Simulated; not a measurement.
The system is CaNi2.

```
Ni Ca
1.0
     0.00000    3.56266    3.56266
     3.56266    0.00000    3.56266
     3.56266    3.56266    0.00000
Ni Ca
4 2
Direct
  0.12500 0.12500 0.62500
  0.12500 0.62500 0.12500
  0.62500 0.12500 0.12500
  0.12500 0.12500 0.12500
  0.75000 0.75000 0.75000
  0.50000 0.50000 0.50000
```

The cell is a database's computed one.

| Property | Result |
| --- | --- |
| Program | unnamed code |
| Task | relaxation of cell and atoms |
| Functional | PBEsol |
| Potentials or basis | built-in PAW |
| Cutoff | 420 eV (not typed: the program's choice for these potentials) |
| k mesh | 7 × 7 × 7 |
| Occupations | fermi-dirac, width 0.05 eV |
| Spin | collinear spin, ferromagnetic start |
| Starting moments | [1.0, 1.0, 1.0, 1.0, 0.0, 0.0] μB |

At the start: volume 15.07 Å³/atom.

Question: How do energy, volume and symmetry change on relaxing?

Answer: It ends after 4 steps and the volume is 14.70 Å³/atom (-2.5 %); space group Fd-3m (No. 227, to 0.05 Å); moment 0.00 μB per cell.

The path:
```tsv
step	energy change (eV)	largest force (eV/Å)	volume (Å³)
1	0.0000	0.0000	90.44
2	-0.0175	0.0000	88.53
3	-0.0180	0.0000	88.19
4	-0.0177	0.0000	88.19
```

Final structure:
```
Ni Ca
1.0
     0.00000    3.53293    3.53293
     3.53293    0.00000    3.53293
     3.53293    3.53293    0.00000
Ni Ca
4 2
Direct
  0.12500 0.12500 0.62500
  0.12500 0.62500 0.12500
  0.62500 0.12500 0.12500
  0.12500 0.12500 0.12500
  0.75000 0.75000 0.75000
  0.50000 0.50000 0.50000
```

Caveat: the plane-wave basis is chosen anew once the cell has moved, so the energies of steps on either side of that aren't comparable; the PAW data sets come from PBE, with cores solved anew for the run's functional, which leaves a small shift of forces and pressure; the starting moments weren't kept.

The PBEsol cell relaxation behind this (6 atoms in its input) took 67 s on 2 threads of Intel Xeon at 2.5 GHz (Skylake/Cascade Lake), with a peak memory of 0.54 GiB. Launch command: `dft run input.yaml --threads 2 --pin off --max-ram 5632MiB --backend cpu --events-out ev --progress --plain --runs-dir out`. The host was shared with other jobs. The program was a development build.
